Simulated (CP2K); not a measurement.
The system is TaN.

```
Ta N
1.0
     3.04800    0.00000    0.00000
    -1.52400    2.63965    0.00000
     0.00000    0.00000    4.91800
Ta N
2 2
Direct
  0.00000 0.00000 0.00000
  0.00000 0.00000 0.50000
  0.33333 0.66667 0.25000
  0.66667 0.33333 0.75000
```

Base run:

```yaml
Program: CP2K 2026.2
Functional: PBE
Potentials_or_basis: POTENTIAL_UZH Ta GTH-PBE-q13, N GTH-PBE-q5; DZVP-MOLOPT-PBE-GTH basis
Density_cutoff: 6803 eV
k_mesh: 10 × 10 × 6
Occupations: fermi-dirac, width 0.05 eV
Spin: no spin polarisation
```

Its results: band gap on the k mesh none (metal or under the smearing width); pressure 52.7 GPa.

Problem. After a change of settings the same cell gave: band gap on the k mesh none (metal or under the smearing width); pressure 54.0 GPa. Which change was it?
A. potentials or basis from POTENTIAL_UZH Ta GTH-PBE-q13, N GTH-PBE-q5; DZVP-MOLOPT-PBE-GTH basis to POTENTIAL_UZH Ta GTH-PBE-q13, N GTH-PBE-q5; ccGRB-D basis; basis sets from Ta DZVP-MOLOPT-PBE-GTH-q13, N DZVP-MOLOPT-PBE-GTH-q5 to Ta ccGRB-D-q13, N ccGRB-D-q5
B. potentials or basis from POTENTIAL_UZH Ta GTH-PBE-q13, N GTH-PBE-q5; DZVP-MOLOPT-PBE-GTH basis to POTENTIAL_UZH Ta GTH-PBE-q13, N GTH-PBE-q5; TZV2P-MOLOPT-PBE-GTH basis; basis sets from Ta DZVP-MOLOPT-PBE-GTH-q13, N DZVP-MOLOPT-PBE-GTH-q5 to Ta TZV2P-MOLOPT-PBE-GTH-q13, N TZV2P-MOLOPT-PBE-GTH-q5
C. potentials or basis from POTENTIAL_UZH Ta GTH-PBE-q13, N GTH-PBE-q5; DZVP-MOLOPT-PBE-GTH basis to POTENTIAL_UZH Ta GTH-PBE-q13, N GTH-PBE-q5; TZVP-MOLOPT-PBE-GTH basis; basis sets from Ta DZVP-MOLOPT-PBE-GTH-q13, N DZVP-MOLOPT-PBE-GTH-q5 to Ta TZVP-MOLOPT-PBE-GTH-q13, N TZVP-MOLOPT-PBE-GTH-q5

Solution. A.

Caveats: the pressure on the cell as given is tens of GPa; the basis of atomic orbitals isn't converged, which shifts pressures, moduli and gaps.

Cost: 4 timed runs behind this (PBE single point; inputs of 4 atoms) needed 54 s to 3.3 min of wall time each, on one thread of Arm Neoverse V2. Launch command: `OMP_NUM_THREADS=1 cp2k.psmp -i tan_scf.inp -o tan_scf.out`. The hosts were shared with other jobs, which can slow a run.
